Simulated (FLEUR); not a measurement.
# TiCo3 under changes of volume

One of the cells (11.384 Å³/atom); the others are scaled copies at fixed shape and fractional positions:

```
Co Ti
1.0
     3.57100    0.00000    0.00000
     0.00000    3.57100    0.00000
     0.00000    0.00000    3.57100
Co Ti
3 1
Direct
  0.50000 0.50000 0.00000
  0.50000 0.00000 0.50000
  0.00000 0.50000 0.50000
  0.00000 0.00000 0.00000
```

| Quantity | Value |
| --- | --- |
| Program | FLEUR MaX-R8.1 (later development tree) |
| Functional | r2SCAN |
| Potentials or basis | all-electron |
| Basis | FLAPW |
| Kmax | 4.58 1/bohr |
| k mesh | 8 × 8 × 8 |
| Occupations | fermi-dirac, width 0.05 eV |
| Spin | collinear spin, ferromagnetic start |
| Starting moments | [2.0, 2.0, 2.0, 1.001] μB |

```csv
volume (Å³/atom),energy over the lowest point (meV/atom),moment (μB per cell)
10.701,?,?
10.929,22.30,2.88
11.384,0.00,2.89
11.840,2.34,2.89
12.067,11.03,2.89
```

**Question.** What does the run at 10.701 Å³/atom give?

**Answer.** Energy over the lowest point 44.46 meV/atom; moment 2.86 μB per cell.

Worked out: A Birch-Murnaghan fit of order 2 (a polynomial in V^(-2/3)) to the other rows has its minimum at 11.56 Å³/atom with B0 = V·E''(V) = 201 GPa. It gives 44.23 meV/atom at 10.701 Å³/atom, against the run's 44.46. A straight line through the other rows of the moment, of slope 0.00819 μB per Å³/atom, extrapolates to 2.88 μB, against the run's 2.86.

Energies are extrapolated to zero smearing.

Caveats: the meta-GGA is that of a development version, with a GGA for the radial functions and cores and without core tails.

Cost: 5 timed runs behind this (r2SCAN equation of state; inputs of 4 atoms) took 7.1 to 11 min of wall time each (median 8 min), on one thread of Intel Xeon Platinum 8488C (Sapphire Rapids). Launch command: `inpgen -f crystal.txt -profile fastHighL; fleur_MPI`. The hosts were shared, so the times are rough.
